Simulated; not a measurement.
GeSe: random displacements

The calculation used an electronic-structure code, DFT PBEsol, scalar-relativistic, plane waves, PAW. The runs took a 420 eV cutoff, a Γ-centred 4×8×6 mesh and Gaussian smearing (0.05 eV). No spin polarisation. Energies are free energies at this smearing, counted from the undisturbed cell; pressure is positive in compression.

The undisturbed cell (as given, not relaxed at this level):

```xyz
8
Lattice="10.8330 0.0000 0.0000 0.0000 3.8355 0.0000 0.0000 0.0000 4.3954" Properties=species:S:1:pos:R:3 pbc="T T T"
Ge    4.1056    2.8766    2.6869
Ge    1.3109    0.9589    0.4892
Ge    9.5221    2.8766    3.9062
Ge    6.7274    0.9589    1.7085
Se    1.5870    2.8766    2.1872
Se    3.8295    0.9589    4.3849
Se    7.0035    2.8766    0.0105
Se    9.2460    0.9589    2.2082
```

The cell holds layers and no dispersion correction was added, so their binding is poorly described.

The atoms are displaced (Å, in the unstrained cell):

```csv
atom,ux,uy,uz
Ge1,0.069,-0.021,0.135
Ge2,0.019,0.046,0.008
Ge3,-0.090,-0.016,-0.002
Ge4,0.020,-0.026,-0.014
Se5,-0.030,0.053,0.056
Se6,-0.020,-0.044,-0.046
Se7,0.015,0.073,0.013
Se8,0.016,-0.065,-0.150
```

Strain (Voigt, engineering shear): (-0.0119, -0.0051, 0.0034, 0.0072, 0.0027, 0.0075).

(1) What are the energy change, the stress and the forces?

## Answers

(1) ΔE = 33.2 meV/atom; stress (xx, yy, zz, yz, xz, xy; compression positive) (2.25, 0.88, -0.08, 0.11, -0.25, 0.13) GPa; gap on the mesh 0.69 eV.
```
atom Fx (eV/Å) Fy Fz
 Ge1      -0.09  -0.07  -1.09
 Ge2      -0.41   0.04   0.23
 Ge3       0.88  -0.12  -0.48
 Ge4      -0.19   0.32   0.28
 Se5       0.27  -0.18  -0.29
 Se6       0.31   0.20   1.07
 Se7      -0.89  -0.47  -0.41
 Se8       0.13   0.27   0.70
```

Cost: 1 run of about 0.76 core-minutes, on AMD EPYC 9R45 (Zen 5) (shared hosts).